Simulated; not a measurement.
**Density of states of ZrRu**

```
CELL_PARAMETERS angstrom
3.25000 0.00000 0.00000
0.00000 3.25000 0.00000
0.00000 0.00000 3.25000
ATOMIC_POSITIONS crystal
Zr 0.50000 0.50000 0.50000
Ru 0.00000 0.00000 0.00000
```

The cell is COD entry 1539013, as deposited and not checked against the literature; nothing was relaxed.

Computed with DFT, PBE, all-electron LAPW, scalar-relativistic.

Numerical set-up: a Γ-centred 13×13×13 k mesh, Fermi–Dirac smearing of 0.08 eV, basis error target 0.25 meV/atom, no spin polarisation.

Q: Where is the centre of the filled Ru 4d states between -14 eV and the top of the filled states?

A: -2.64 eV from the Fermi level.

Q: Tabulate the density of states.

A: States per eV and cell, averaged over 0.4 eV, from -5.8 to 2.4 eV, with energies (bin centres) from the Fermi level; empty bins are left out. The partial columns, the largest 4 alone, are projections on Löwdin-orthogonalised atomic shells (those that the program's projection atoms carry: the occupied ones and, for some elements, an empty d or f shell; other empty shells have no column), summed over atoms of an element. Weights on diffuse s and p shells depend on that basis and aren't pure angular character.
| E (eV) | total | Ru 4d | Zr 4d | Ru 5s | Zr 5s |
| --- | --- | --- | --- | --- | --- |
| -5.7 | 0.17 | 0.00 | 0.00 | 0.07 | 0.08 |
| -5.3 | 0.24 | 0.01 | 0.01 | 0.09 | 0.10 |
| -4.9 | 0.51 | 0.10 | 0.10 | 0.14 | 0.14 |
| -4.5 | 1.87 | 0.77 | 0.54 | 0.27 | 0.23 |
| -4.1 | 2.81 | 1.43 | 0.80 | 0.27 | 0.25 |
| -3.7 | 3.55 | 2.09 | 0.99 | 0.18 | 0.23 |
| -3.3 | 2.00 | 1.25 | 0.56 | 0.05 | 0.09 |
| -2.9 | 4.58 | 3.30 | 1.15 | 0.05 | 0.01 |
| -2.5 | 2.87 | 2.10 | 0.67 | 0.04 | 0.01 |
| -2.1 | 3.31 | 2.49 | 0.56 | 0.14 | 0.06 |
| -1.7 | 3.46 | 2.45 | 0.66 | 0.15 | 0.11 |
| -1.3 | 2.59 | 1.67 | 0.57 | 0.09 | 0.16 |
| -0.9 | 0.88 | 0.35 | 0.30 | 0.06 | 0.11 |
| -0.5 | 0.63 | 0.25 | 0.22 | 0.04 | 0.06 |
| -0.1 | 0.52 | 0.19 | 0.23 | 0.03 | 0.04 |
| 0.3 | 0.96 | 0.51 | 0.37 | 0.03 | 0.01 |
| 0.7 | 2.41 | 1.15 | 1.04 | 0.09 | 0.07 |
| 1.1 | 3.10 | 1.05 | 1.73 | 0.06 | 0.12 |
| 1.5 | 2.94 | 0.79 | 1.88 | 0.07 | 0.05 |
| 1.9 | 3.19 | 0.74 | 2.11 | 0.14 | 0.03 |
| 2.3 | 2.04 | 0.36 | 1.38 | 0.15 | 0.02 |

The run behind this (2 atoms in its input) took 49 s of wall time on one thread of Intel Xeon Platinum 8488C (Sapphire Rapids), with a peak memory of 0.55 GiB. Launch command: `dft run input.yaml --threads 1 --pin off --max-ram 2048MiB --backend cpu --events-out ev --progress --plain --runs-dir out`. The host was shared, and the program was a development build.
